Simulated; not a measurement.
**CsBrF₆ single point**

input.yaml

```yaml
crystal:
  lattice:
    - [5.229804, 0.0, 0.0]
    - [-0.592117, 5.196176, 0.0]
    - [-0.592117, -0.663426, 5.153653]
  atoms:
    - { symbol: F, position: [0.0778, 0.8089, 0.7042] }
    - { symbol: F, position: [0.7042, 0.0778, 0.8089] }
    - { symbol: F, position: [0.8089, 0.7042, 0.0778] }
    - { symbol: F, position: [0.9222, 0.1911, 0.2958] }
    - { symbol: F, position: [0.2958, 0.9222, 0.1911] }
    - { symbol: F, position: [0.1911, 0.2958, 0.9222] }
    - { symbol: Cs, position: [0.5, 0.5, 0.5] }
    - { symbol: Br, position: [0.0, 0.0, 0.0] }
  symmetry: { tolerance: 0.0003 }
kpoints:
  mp_grid: { grid: [5, 5, 5], shift: [0, 0, 0] }
magnetization:
  spin_polarized: false
scf:
  occupations: { method: gaussian, width: 0.0127 }
  lower_state_search: "off"
  max_iter: 200
hamiltonian:
  pseudopotentials: { kind: paw }
  xc: pbe
basis:
  ecutwfc: 420
  fft_grid_basis: typed
output:
  forces: true
  stress: true
  eigenvalues: true
  bader: true
  populations: true
  elf: true
  write_potential: true
  volumetric_format: npy
  dos:
    e_range: [-12, 8]
    de: 0.05
    projected: { site_lists: { Br: [Br], Cs: [Cs], F: [F] } }
checkpoint:
  read: saved_state
```

The saved state is an earlier solution for the same cell, perhaps on another mesh. 

Parts of the output:

```
SCF iter   1: F=—  Δρ=9.01e-4  dr2=3.61e-4
SCF iter   2: F=—  Δρ=4.71e-4  dr2=5.59e-5
SCF iter   3: F=—  Δρ=1.93e-4  dr2=1.51e-5
SCF iter   4: F=—  Δρ=2.42e-5  dr2=7.84e-7
SCF iter   5: F=-13299.6015 eV  Δρ=6.36e-6  dr2=2.47e-8
Free energy (F): -13299.6015 eV
Harris-Foulkes:  -13299.6015 eV  (|F-HF|=2.33e-7)
Internal energy: -13299.6015 eV  (E = F + TS)
E sigma→0 (E₀):  -13299.6015 eV
Fermi energy:    3.5117 eV
--- Stress (GPa, compression-positive) ---
        5.6836       0.0118       0.0134
        0.0118       5.6863       0.0150
        0.0134       0.0150       5.6902
  P = ⅓ Tr σ = 5.6867 GPa (56.867 kbar)
--- Löwdin populations: 8 sites ---
  site symbol       q [e]
     0      F      7.4575
     1      F      7.4575
     2      F      7.4575
     3      F      7.4575
     4      F      7.4575
     5      F      7.4575
     6     Cs      8.1760
     7     Br      4.6870
  spilling = 0.0068 (of n_electrons = 58.0000)
--- Bader charges: 8 sites ---
  site symbol  charge [e]  shift [e]
     0      F     -0.5627     0.0023
     1      F     -0.5627     0.0023
     2      F     -0.5627     0.0023
     3      F     -0.5627     0.0023
     4      F     -0.5627     0.0023
     5      F     -0.5627     0.0023
     6     Cs      0.9539     0.0000
     7     Br      2.4223     0.0136
```

Absolute energies hang on the potentials; compare differences alone.

Origin: a database entry at a rescaled volume.

Run time: the run behind this (8 atoms in its input) took 62 s on one thread (processor not recorded). The program was a development build.
